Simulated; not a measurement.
La3AgSnS7: checking a database structure before trusting its electric field gradients

The cell is a computed structure from the Materials Project (it need not be an observed phase), taken as it stands.

Space group P6_3 (No. 173); a = 10.4768, c = 6.0714 Å, γ = 120.00°.

```csv
site,Wyckoff,site symmetry,x,y,z
La,6c,1,0.3588,0.2269,0.5819
Ag,2a,3..,0.0000,0.0000,0.5025
Sn,2b,3..,0.6667,0.3333,0.1575
S11,6c,1,0.1664,0.8987,0.5552
S17,6c,1,0.0937,0.5778,0.8278
S23,2b,3..,0.6667,0.3333,0.7657
```

One atom of each set is listed.

Computed with an electronic-structure code: DFT, PBE, plane waves and PAW, scalar-relativistic, 420 eV cutoff, Γ-centred 3×3×5 k-points, Fermi–Dirac smearing 0.02 eV.

**Question.** Do the atoms and the cell lie near the calculated equilibrium?

**Answer.** Yes. The largest force is 0.060 eV/Å, on atom 11 (S: 1 Ag at 2.47 Å; also 4 La at 2.94–3.31 Å), and the pressure is 0.1 GPa.

Timing: the run behind this (24 atoms in its input) took 2.7 min of wall time on one thread of Arm Neoverse V1. The host was shared, so the time is rough. The program was a development build.
